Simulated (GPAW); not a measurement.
The system is TiC.

```
CELL_PARAMETERS angstrom
0.00000 2.16572 2.16572
2.16572 0.00000 2.16572
2.16572 2.16572 0.00000
ATOMIC_POSITIONS crystal
Ti 0.00000 0.00000 0.00000
C 0.50000 0.50000 0.50000
```

The cell is a database's computed one.

| Property | Result |
| --- | --- |
| Program | GPAW 26.7.0 |
| Task | relaxation of cell and atoms |
| Functional | PBEsol |
| Potentials or basis | PAW data sets generated in the run's folder for this functional |
| Cutoff | 800 eV |
| Basis | pw |
| k mesh | 11 × 11 × 11 |
| Occupations | fermi-dirac, width 0.05 eV |
| Spin | no spin polarisation |

At the start: pressure -5.9 GPa; volume 10.16 Å³/atom.

Question: How do energy, volume and symmetry change on relaxing?

Answer: Over 3 steps the energy falls by 3.4 meV/atom and the volume is 9.93 Å³/atom (-2.3 %); space group Fm-3m (No. 225, to 0.05 Å).

Step by step:
| step | energy change (eV) | largest force (eV/Å) | pressure (GPa) | volume (Å³) |
| --- | --- | --- | --- | --- |
| 1 | 0.0000 | 0.0000 | -5.85 | 20.32 |
| 2 | -0.0043 | 0.0000 | -3.87 | 20.16 |
| 3 | -0.0069 | 0.0000 | 0.09 | 19.85 |

Final structure:
```yaml
crystal:
  lattice:
    - [0.00000, 2.14910, 2.14910]
    - [2.14910, 0.00000, 2.14910]
    - [2.14910, 2.14910, 0.00000]
  atoms:
    - { symbol: Ti, position: [0.00000, 0.00000, 0.00000] }
    - { symbol: C, position: [0.50000, 0.50000, 0.50000] }
```

Caveat: the real-space grid changes only in steps as the cell moves.

Time and hardware: the PBEsol cell relaxation behind this (2 atoms in its input) took 49 s on one thread of Arm Neoverse V1. The host was shared with other jobs, which can slow a run.
